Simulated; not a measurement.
# What is wrong with this input? (ZrS3)

Someone meant to compute ZrS3 with PBE, plane waves and PAW and wrote this input.

```yaml
crystal:
  lattice:
    - [9.7859209176, 0.0, 0.0]
    - [0.0, 6.9005732675, 0.0]
    - [-2.2454068465, 0.0, 17.2358515147]
  atoms:
    - { symbol: Zr, position: [0.28475845, 0.75, 0.65178673] }
    - { symbol: Zr, position: [0.71524155, 0.25, 0.34821327] }
    - { symbol: S, position: [0.87426438, 0.75, 0.17590559] }
    - { symbol: S, position: [0.12573562, 0.25, 0.82409441] }
    - { symbol: S, position: [0.23786358, 0.25, 0.44720625] }
    - { symbol: S, position: [0.76213642, 0.75, 0.55279375] }
    - { symbol: S, position: [0.52338434, 0.25, 0.82381262] }
    - { symbol: S, position: [0.47661566, 0.75, 0.17618738] }
basis:
  ecutwfc: 420
kpoints:
  mp_grid: { grid: [2, 4, 2] }
hamiltonian:
  xc: pbe
scf:
  occupations: { method: gaussian, width: 0.1 }
  max_iter: 62
output:
  forces: true
  stress: true
  eigenvalues: true
```

Command:

```bash
dft run input.yaml --threads 2 --pin off --max-ram 5120MiB --backend cpu --events-out ev --progress --plain --runs-dir out
```

The program printed (HF is the Harris–Foulkes energy, dr2 the density residual in eV):

```text
Pseudopotential: Zr, paw, valence charge 12, recommended cutoff 420 eV (normal)
Pseudopotential: S, paw, valence charge 6, recommended cutoff 420 eV (normal)
Crystal: 8 atoms, lattice volume = 1163.911 Å³
Basis set: ecut = 420 eV, 22727 PW (Γ), exchange–correlation on 144×96×240 points (8 copies of the dense FFT grid, shifted against one another)
Bands: 38, of which v1, the nominal top of the filled ones, is band 30 counted from 1 (29 counted from 0)
Symmetry: 4 space group operations
Space group: P21/m (ITA 11), of the structure as read, at distance tolerance 1.1e-4 Å
k-points: 12 of 16
Initial density: superposition of atomic densities, corrected by the library's trained network
SCF iter   1: HF=-13753.483950 eV  Δρ=3.26e-2  dr2=6.98e1
SCF iter   2: HF=-14105.580568 eV  Δρ=2.02e-1  dr2=2.52e3  recentre
SCF iter   3: HF=-13762.570084 eV  Δρ=1.06e-1  dr2=6.56e2
SCF iter   4: HF=-13756.026662 eV  Δρ=9.73e-2  dr2=5.47e2
automatic band count: the SCF goes on with 46 bands, as 38 were too few: the levels above may hold too much charge
   ...
SCF iter  40: HF=-13748.660183 eV  Δρ=3.64e-6  dr2=1.01e-6
SCF iter  41: HF=-13748.660183 eV  Δρ=2.22e-6  dr2=1.35e-7
SCF iter  42: F=-13748.660183 eV  HF=-13748.660183 eV  Δρ=1.00e-6  dr2=2.03e-8
SCF 1 converged in 42 iterations: F = -13748.660183 eV  dr2 = 2.03e-8
SCF converged after 42 iterations
Free energy (F): -13748.660183 eV
E sigma→0 (E₀):  -13748.516568 eV
Entropy (-TS):   -0.287230 eV (-35.904 meV/atom)
Fermi energy:    -3.949005 eV
--- Forces (eV/Å), atoms counted from 1 ---
  atom   1  Zr     0.00041775    -0.00000000     0.11608645
  atom   2  Zr    -0.00041775     0.00000000    -0.11608645
  atom   3  S     -1.00802223    -0.00000000     0.46169299
  atom   4  S      1.00802223     0.00000000    -0.46169299
  atom   5  S     -0.00111860    -0.00000000     0.50330629
  atom   6  S      0.00111860     0.00000000    -0.50330629
  atom   7  S     -1.00960865     0.00000000    -0.45952864
  atom   8  S      1.00960865    -0.00000000     0.45952864
--- Stress (GPa, compression-positive) ---
       -1.753993       0.000000      -0.000326
        0.000000      -1.532280       0.000000
       -0.000326       0.000000      -1.464940
  P = ⅓ Tr σ = -1.5837 GPa (-15.837 kbar)
```

Task: The run converged, but its numbers aren't those of the intended crystal and state. Why?

Result: The fault is lattice vectors in bohr read as angstrom. Every length is 1.89 times too long, so the atoms are nearly free. The cure is the vectors in angstrom.

Fix (which also takes the mesh and smearing and iteration limit of the reference run):

```diff
 crystal:
   lattice:
-    - [9.7859209176, 0.0, 0.0]
-    - [0.0, 6.9005732675, 0.0]
-    - [-2.2454068465, 0.0, 17.2358515147]
+    - [5.1784842734, 0.0, 0.0]
+    - [0.0, 3.65162466, 0.0]
+    - [-1.1882176588, 0.0, 9.120816197]
 kpoints:
-  mp_grid: { grid: [2, 4, 2] }
+  mp_grid: { grid: [6, 8, 4] }
 scf:
-  occupations: { method: gaussian, width: 0.1 }
-  max_iter: 62
+  occupations: { method: gaussian, width: 0.02 }
```

Result of the mended run: a pressure of 0.97 GPa, a largest force of 0.367 eV/Å, a gap on the mesh of 1.15 eV. The faulty run's energy lay 5.17 eV per atom higher.

The mended run took 27 s on 2 threads of AMD EPYC (Zen 3) (shared host), peak memory 0.67 GiB.